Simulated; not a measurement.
## Stress against strain in CuI

```
CELL_PARAMETERS angstrom
4.31000 0.00000 0.00000
-2.15500 3.73257 0.00000
0.00000 0.00000 7.09000
ATOMIC_POSITIONS crystal
Cu 0.33333 0.66667 0.00000
Cu 0.66667 0.33333 0.50000
I 0.33333 0.66667 0.38500
I 0.66667 0.33333 0.88500
```

Atoms are numbered in the order listed.

The geometry is COD entry 9008867, unchecked; take it as a test cell.

No spin–orbit coupling, which matters for the heavy atoms here.

Computed with DFT, LDA, all-electron LAPW, scalar-relativistic.

Settings: a Γ-centred 10×10×5 k mesh, Fermi–Dirac smearing of 0.05 eV, basis error target 0.5 meV/atom, no spin polarisation.

The strain is applied along the Cartesian axes of the cell as listed (the other components stay zero). Fractional coordinates are held (clamped ions).

σ is the change of stress from the unstrained cell, whose pressure is -4.97 GPa (positive in compression); in σ tension is positive, so slopes are stress–strain coefficients at that pressure.

Only quantities that a quadratic follows smoothly over the whole series are listed; rougher ones are left out.

| εxx = εyy | σzz (GPa) | σxx (GPa) |
| --- | --- | --- |
| -0.0200 | -0.42 | -1.98 |
| -0.0100 | -0.20 | -0.91 |
| 0.0000 | 0.00 | 0.00 |
| 0.0200 | 0.33 | 1.42 |

**Question.** Fit the series and read off the stiffness at zero strain.

**Answer.** Least-squares fits y = p0 + p1 x + p2 x² to the rows give σzz (GPa): p1 = 18.8, p2 = -110; σxx (GPa): p1 = 84.9, p2 = -710. So C13 + C23 = 19 GPa and C11 + C12 = 85 GPa, for these axes.

**Question.** One run, at εxx = εyy = 0.0100, is withheld. Predict its row.

**Answer.** The fits give 0.18, 0.78; the run gave 0.18, 0.77.

Run times: 5 timed runs behind this (inputs of 4 atoms) needed 3.7 to 5.3 min of wall time each (median 4 min), on one thread of Arm Neoverse V1 or Arm Neoverse V2. Launch command: `dft run input.yaml --threads 1 --pin off --max-ram 4096MiB --backend cpu --events-out ev --progress --plain --runs-dir out`. The hosts were shared, and the program was a development build.
